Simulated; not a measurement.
## InTe: pressure against volume per atom

Periodic Kohn-Sham DFT of a crystal at fixed atoms; pressure and stress are positive in compression; the energy is the free energy less that of spherical unpolarised free atoms; site moments are those in the method's own spheres, positive along +z. The results are calculated, by an electronic-structure code.

Cell of the first row (space group Pm-3m, No. 221):
```
cell vectors (Å)
   3.5363     0.0000     0.0000
   0.0000     3.5363     0.0000
   0.0000     0.0000     3.5363
atoms (fractions of the cell vectors)
In  0.00000  0.00000  0.00000
Te  0.50000  0.50000  0.50000
```

Settings of every row: method all-electron PAW; functional LDA; relativity scalar; k mesh 10x10x10; filling fermi-dirac; smearing width 0.05 eV; nucleus gaussian.

Atom start moment: 0 on all atoms.

Limits: no spin-orbit coupling on heavy atoms.

| row | volume per atom (Å³) | pressure (GPa) |
| --- | --- | --- |
| 1 | 22.112 | 14.354 |
| 2 | 22.582 | 12.096 |
| 3 | 23.052 | 10.063 |
| 4 | 23.288 | 9.119 |
| 5 | 23.523 | 8.217 |
| 6 | 23.758 | ? |
| 7 | 23.993 | 6.534 |
| 8 | 24.464 | 5.021 |
| 9 | 24.934 | 3.681 |

Question: what pressure should row 6 give?

Worked fit of pressure. Take u = (V_r/V)^(2/3) − 1 with V_r = 23.405 Å³ an atom, which is twice the finite (Eulerian) strain; such expansions in the strain, on which the Birch-Murnaghan equation of state is built, carry the rest volume and the bulk modulus. The shown rows have u = 0.03861, 0.02415, 0.01018, 0.00335, -0.00335, -0.01641, -0.02907, -0.04131. Least squares give pressure = 8.6575 + 134.529 × u + 336.29 × u² GPa; a straight line predicts inner rows, each left out in turn, worse (root mean square 0.17 against 0.0091 GPa). The rows lie off it by 0.001, -0.007, 0.001, 0.007, 0.006, -0.006, -0.010, 0.007 (root mean square 0.0063 GPa). The withheld row has u = -0.00993, so the fit gives 8.6575 + 134.529 × (-0.00993) + 336.29 × (-0.00993)² = 7.355 GPa.

The calculation gave 7.355 GPa. The fit meets it to the printed digit.

Cost: 9 timed runs behind this (inputs of 2 atoms) took 6.6 to 12 s of wall time each (median 7.2 s), on one thread of Arm Neoverse V2. Launch command: `dft run input.yaml --threads 1 --pin off --max-ram 3072MiB --backend cpu --events-out ev --progress --plain --runs-dir out`. The hosts were shared, so the times are rough. The program was a development build.
